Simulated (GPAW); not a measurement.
**AlPt3: phonons with PBEsol+D3(BJ)**

Crystal: AlPt3.

```
Pt Al
1.0
     3.88993    0.00000    0.00000
     0.00000    3.88993    0.00000
     0.00000    0.00000    3.88993
Pt Al
3 1
Direct
  0.50000 0.00000 0.50000
  0.50000 0.50000 0.00000
  0.00000 0.50000 0.50000
  0.00000 0.00000 0.00000
```

The cell comes from a database or a generator and needn't be the stable form of this composition.

```yaml
Program: GPAW 26.7.0
Task: phonons
Functional: PBEsol
Dispersion: D3(BJ)
Potentials_or_basis: PAW data sets generated in the run's folder for this functional
Cutoff: 510 eV
Basis: pw
k_mesh: 6 × 6 × 6
Occupations: fermi-dirac, width 0.05 eV
Spin: no spin polarisation
Maxiter: 150
Convergence: density=1e-06 eigenstates=1e-09
Supercell: 2 × 2 × 2
Supercell_k_mesh: 3 × 3 × 3
Displacement: 0.01
Relaxed_first: cell
Ecut_relax: 600
Band_path: GXMGRX,MR
```

| Property | Result |
| --- | --- |
| Relaxed volume | 14.14 Å³/atom |
| Relaxed cell | a = 3.839 Å, b = 3.839 Å, c = 3.839 Å, α = 90.00°, β = 90.00°, γ = 90.00° |
| Space group after relaxing (to 0.05 Å) | Pm-3m (No. 221) |
| Pressure after relaxing | 0.0 GPa |
| Band gap on the k mesh | none (metal or under the smearing width) |
| Highest phonon frequency | 301 cm⁻¹ |
| Dispersion energy per atom | -0.673 eV |

Final structure:
```
Pt Al
1.0
     3.83887    0.00000    0.00000
     0.00000    3.83887    0.00000
     0.00000    0.00000    3.83887
Pt Al
3 1
Direct
  0.50000 0.00000 0.50000
  0.50000 0.50000 0.00000
  0.00000 0.50000 0.50000
  0.00000 0.00000 0.00000
```

Levels at points of the mesh, in eV from the Fermi level:
```
           k point  band 22  band 23  band 24  band 25  band 26  band 27  band 28  band 29
(0.00, 0.00, 0.00)     0.13     0.13     0.13     0.14     0.68     0.68     0.68     6.56
(0.50, 0.00, 0.00)    -2.30    -2.30    -2.06    -0.78     0.68     4.21     5.85     5.85
(0.50, 0.50, 0.00)    -2.71    -2.63    -1.81    -1.65    -0.92     1.81     1.81     6.90
(0.50, 0.50, 0.50)    -2.30    -1.89    -1.89    -0.52     0.17     0.17     0.17     3.93
```

Phonon frequencies in cm⁻¹ (negative: imaginary):
```
              q point                                     frequencies
(0.000, 0.000, 0.000)       0 0 0 117 117 117 184 184 184 242 242 242
(0.000, 0.000, 0.500)   81 81 108 108 109 134 172 195 195 241 241 301
(0.000, 0.500, 0.000)   81 81 108 108 109 134 172 195 195 241 241 301
(0.000, 0.500, 0.500)  40 102 102 107 107 125 167 179 213 256 265 265
(0.500, 0.000, 0.000)   81 81 108 108 109 134 172 195 195 241 241 301
(0.500, 0.000, 0.500)  40 102 102 107 107 125 167 179 213 256 265 265
(0.500, 0.500, 0.000)  40 102 102 107 107 125 167 179 213 256 265 265
(0.500, 0.500, 0.500)    -8 -8 -8 126 126 138 138 138 241 251 251 251
```

Wall time 66 min on 1 thread of Intel(R) Xeon(R) Processor @ 2.70GHz, with other jobs on the host, peak memory 1.5 GiB.

Caveat: the cutoff is short for stress and forces, so pressures can be off by a GPa or more; phonon bands are interpolated from a small supercell; pairwise dispersion overbinds metals, which lowers pressure and volume. Spin-orbit coupling is left out, which matters for the levels of Pt.
